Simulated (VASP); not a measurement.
## SrHgO2 under changes of volume

One of the cells (20.847 Å³/atom); the others are scaled copies at fixed shape and fractional positions:

```xyz
4
Lattice="1.9368 1.1182 6.4174 -1.9368 1.1182 6.4174 0.0000 -2.2364 6.4174" Properties=species:S:1:pos:R:3 pbc="T T T"
Hg    0.0000    0.0000    0.0000
Sr    0.0000    0.0000    9.6261
O     0.0000    0.0000   17.2561
O     0.0000    0.0000    1.9961
```

The cell comes from a database or a generator and needn't be the stable form of this composition.

* Program: VASP 6.6.1
* Functional: PBE
* Potentials or basis: VASP PAW PBE potentials, release 64 (Hg, Sr_sv, O)
* Cutoff: 520 eV
* k mesh: 8 × 8 × 8
* Occupations: fermi-dirac, width 0.05 eV
* Spin: no spin polarisation

```tsv
volume (Å³/atom)	energy over the lowest point (meV/atom)	pressure (GPa)	gap on the mesh (eV)	largest force (eV/Å)
19.212	41.09	7.8	2.60	0.723
19.621	23.67	5.7	2.49	0.521
20.029	11.37	3.8	2.40	0.338
20.847	0.00	0.6	2.22	0.022
21.256	0.02	-0.8	2.13	0.115
21.665	?	?	?	?
```

What does the run at 21.665 Å³/atom give?

Energy over the lowest point 3.29 meV/atom; pressure -2.0 GPa; gap on the mesh 2.05 eV; largest force 0.238 eV/Å.

Worked out: A Birch-Murnaghan fit of order 3 (a polynomial in V^(-2/3)) to the other rows has its minimum at 21.05 Å³/atom with B0 = V·E''(V) = 70 GPa and B' = 4.7 at fixed shape and positions, which overstates the stiffness. It gives 3.33 meV/atom at 21.665 Å³/atom, against the run's 3.29, and -dE/dV = -1.9 GPa, against -2.0. A straight line through the other rows of the gap, of slope -4.6 eV per unit of ln V, extrapolates to 2.04 eV, against the run's 2.05.

Energies are extrapolated to zero smearing.

Caveats: spin-orbit coupling is left out, which moves the levels of the heavy elements.

A mesh can miss the band edges.

Timing: 6 timed runs behind this (PBE equation of state; inputs of 4 atoms) needed 4.6 to 7 min of wall time each (median 5.7 min), on one MPI rank of AMD EPYC 9R45 (Zen 5). Launch command: `mpirun -np 1 vasp_std > vasp.out`. The hosts were shared with other jobs.
